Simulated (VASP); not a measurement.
# NaNbO3 (Pm-3m) in VASP: single point with PBE

Aim: the single point of NaNbO3 with PBE.

Program: VASP 6.6.1. These are calculated values, not measurements. Logs are shortened: lines on timing, memory, paths and dates and some standing lists are left out, and cuts for length are marked.

**1. The structure**

The structure is cubic, space group Pm-3m (No. 221). The conventional cell has a = 4.009 Å, b = 4.009 Å, c = 4.009 Å, α = 90.00°, β = 90.00°, γ = 90.00°. Na (site symmetry m-3m) has 12 O at 2.84 Å as nearest neighbours. Around Nb (site symmetry m-3m) lie 6 O at 2.00 Å. Around O (site symmetry 4/mmm) lie 2 Nb at 2.00 Å.

Measurements of this composition are mostly on another form, of space group No. 57.

**2. Single point, PBE**

File INCAR:

```
ALGO = Normal ; EDIFF = 1E-6
ENCUT = 520 ; GGA = PE
ISIF = 2 ; ISMEAR = 0
LASPH = T ; LCHARG = F
LREAL = F ; LWAVE = F
NBANDS = 27 ; NELM = 100
PREC = Accurate ; SIGMA = 0.1
```

File KPOINTS:

```
k-points
0
Gamma
  4 4 4
```

File POSCAR:

```
NaNbO3
1.0
    4.0093350000      0.0000000000      0.0000000000
    0.0000000000      4.0093350000      0.0000000000
    0.0000000000      0.0000000000      4.0093350000
Na Nb O
1 1 3
Direct
    0.0000000000      0.0000000000      0.0000000000
    0.5000000000      0.5000000000      0.5000000000
    0.5000000000      0.5000000000      0.0000000000
    0.0000000000      0.5000000000      0.5000000000
    0.5000000000      0.0000000000      0.5000000000
```

Potentials or basis: VASP PAW PBE potentials, release 64 (Na_pv, Nb_sv, O).

Run with:

```console
$ cat potpaw_PBE.64/Na_pv/POTCAR potpaw_PBE.64/Nb_sv/POTCAR potpaw_PBE.64/O/POTCAR > POTCAR
$ mpirun -np 1 vasp_std > vasp.out
```

OUTCAR:

```text
EDIFF = 1E-6
   ENCUT = 520
   GGA = PE
   ISIF = 2
   ISMEAR = 0
   LASPH = T
   LREAL = F
   NELM = 100
   PREC = Accurate

 ion  position               nearest neighbor table
   1  0.000  0.000  0.000-
   2  0.500  0.500  0.500-   3 2.00   4 2.00   5 2.00   3 2.00   5 2.00   4 2.00
   3  0.500  0.500  0.000-   2 2.00   2 2.00
   4  0.000  0.500  0.500-   2 2.00   2 2.00
   5  0.500  0.000  0.500-   2 2.00   2 2.00

  LATTYP: Found a simple cubic cell.
 ALAT       =     4.0093350000

  Lattice vectors:

 A1 = (   4.0093350000,   0.0000000000,   0.0000000000)
 A2 = (   0.0000000000,   4.0093350000,   0.0000000000)
 A3 = (   0.0000000000,   0.0000000000,   4.0093350000)

Analysis of symmetry for initial positions (statically):
=====================================================================
 Subroutine PRICEL returns:
 Original cell was already a primitive cell.

 Routine SETGRP: Setting up the symmetry group for a
 simple cubic supercell.

 Subroutine GETGRP returns: Found 48 space group operations
 (whereof 48 operations were pure point group operations)
 out of a pool of 48 trial point group operations.

The static configuration has the point symmetry O_h .

Analysis of symmetry for dynamics (positions and initial velocities):
=====================================================================
 Subroutine PRICEL returns:
 Original cell was already a primitive cell.

 Routine SETGRP: Setting up the symmetry group for a
 simple cubic supercell.

 Subroutine GETGRP returns: Found 48 space group operations
 (whereof 48 operations were pure point group operations)
 out of a pool of 48 trial point group operations.

The dynamic configuration has the point symmetry O_h .

 Subroutine INISYM returns: Found 48 space group operations
 (whereof 48 operations are pure point group operations),
 and found     1 'primitive' translations

----------------------------------------------------------------------------------------

                                     Primitive cell

  volume of cell :      64.4491

  direct lattice vectors                    reciprocal lattice vectors
     4.009335000  0.000000000  0.000000000     0.249417921  0.000000000  0.000000000
     0.000000000  4.009335000  0.000000000     0.000000000  0.249417921  0.000000000
     0.000000000  0.000000000  4.009335000     0.000000000  0.000000000  0.249417921

[... 74 lines left out ...]
   EDIFF  = 0.1E-05   stopping-criterion for ELM
   LREAL  =      F    real-space projection
   EDIFFG = 0.1E-04   stopping-criterion for IOM
   NSW    =      0    number of steps for IOM
   IBRION =     -1    ionic relax: 0-MD 1-quasi-New 2-CG
   NFREE  =      0    steps in history (QN), initial steepest desc. (CG)
   ISIF   =      2    stress and relaxation
   ISYM   =      2    0-nonsym 1-usesym 2-fastsym
   POTIM  = 0.5000    time-step for ionic-motion
   TEBEG  =    0.0;   TEEND  =   0.0 temperature during run
   PSTRESS=    0.0 pullay stress
   NELECT =      38.0000    total number of electrons
   NUPDOWN=      -1.0000    fix difference up-down
   EMIN   =  10.00;   EMAX   =-10.00  energy-range for DOS
   EFERMI =   0.00;   METHOD = LEGACY
   ISMEAR =     0;   SIGMA  =   0.10  broadening in eV -4-tet -1-fermi 0-gaus
   EFERMI_NEDOS =   21; number of points for ismear=-14 and -15
   IALGO  =     38    algorithm
   IMIX   =      4    mixing-type and parameters
     AMIX     =   0.40;   BMIX     =  1.00
     AMIX_MAG =   1.60;   BMIX_MAG =  1.00
  volume/ion in A,a.u.               =      12.89        86.98
  Fermi-wavevector in a.u.,A,eV,Ry     =   1.372768  2.594155 25.640055  1.884491
  Thomas-Fermi vector in A             =   2.498345
   LORBIT       =      0    0 simple, 1 ext, 2 COOP (PROOUT), +10 PAW based schemes
   GGA     = PE    functional components
   LHFCALC =     F    Hartree Fock is set to
   AEXX    =    0.0000 exact exchange contribution
   IVDW    =     0    specifies the selected vdW correction
   LEPSILON=     F    determine dielectric tensor
   LRPA    =     F    only Hartree local field effects (RPA)
 non-spin polarized calculation
 Gauss-broadening in eV      SIGMA  =   0.10
  energy-cutoff  :      520.00
  volume of cell :       64.45
 maximum number of plane-waves:      1763
 NGX is ok and might be reduce to    30
   NGX = 15   NGY = 15   NGZ = 15

 number of electron      37.9999957 magnetization

 Free energy of the ion-electron system (eV)
  ---------------------------------------------------
  ext. energy  EPLUGINS =         0.00000000
  ---------------------------------------------------
  free energy    TOTEN  =       -38.91656732 eV

  energy without entropy =      -38.91656732  energy(sigma->0) =      -38.91656732

 E-fermi :   3.7159     XC(G=0): -10.1613

 val. band max:        3.1067249414   @ k =   0.5000   0.5000   0.5000
 cond. band min:       4.6633423102   @ k =   0.0000   0.0000   0.0000
 fundamental gap:      1.5566173688
 Fermi energy:         3.7159167118

 k-point     1 :       0.0000    0.0000    0.0000
  band No.  band energies     occupation
      1     -51.9602      2.00000
      2     -27.9982      2.00000
      3     -27.9982      2.00000
      4     -27.9982      2.00000
      5     -18.9150      2.00000
      6     -18.9150      2.00000
[... 289 lines left out ...]
     26      14.6397      0.00000
     27      14.6491      0.00000

------------------------ aborting loop because EDIFF is reached ----------------------------------------

  FORCE on cell =-STRESS in cart. coord.  units (eV):
  Direction    XX          YY          ZZ          XY          YZ          ZX
  --------------------------------------------------------------------------------------
  -------------------------------------------------------------------------------------
  Total       -1.8290875     -1.8290875     -1.8290875     -0.0000000     -0.0000000      0.0000000
  in kB      -45.4703231    -45.4703231    -45.4703231     -0.0000000     -0.0000000      0.0000000
  external PRESSURE =     -45.4703231 kB  Pullay stress =       0.0000000 kB

 VOLUME and BASIS-vectors are now :
 -----------------------------------------------------------------------------
  energy-cutoff  :      520.00
  volume of cell :       64.45
      direct lattice vectors                 reciprocal lattice vectors
     4.009335000  0.000000000  0.000000000     0.249417921  0.000000000  0.000000000
     0.000000000  4.009335000  0.000000000     0.000000000  0.249417921  0.000000000
     0.000000000  0.000000000  4.009335000     0.000000000  0.000000000  0.249417921

 POSITION                                       TOTAL-FORCE (eV/Angst)
 -----------------------------------------------------------------------------------
      0.00000      0.00000      0.00000         0.000000      0.000000      0.000000
      2.00467      2.00467      2.00467         0.000000      0.000000      0.000000
      2.00467      2.00467      0.00000         0.000000      0.000000      0.000000
      0.00000      2.00467      2.00467         0.000000      0.000000      0.000000
      2.00467      0.00000      2.00467         0.000000      0.000000      0.000000
 -----------------------------------------------------------------------------------
    total drift:                                0.000000      0.000000     -0.000000

  FREE ENERGIE OF THE ION-ELECTRON SYSTEM (eV)
  ---------------------------------------------------
  free  energy   TOTEN  =       -38.9165673223 eV

  energy  without entropy=      -38.9165673223  energy(sigma->0) =      -38.91656732
```

Wall time 11 s (1 thread of Intel Xeon 6975P-C (Granite Rapids), shared host); peak memory 0.16 GiB.

What came out:

```
Free energy            : -38.9166 eV
Pressure               : -4.5 GPa
Band gap on the k mesh : 1.56 eV, indirect (least direct gap 2.33 eV)
```
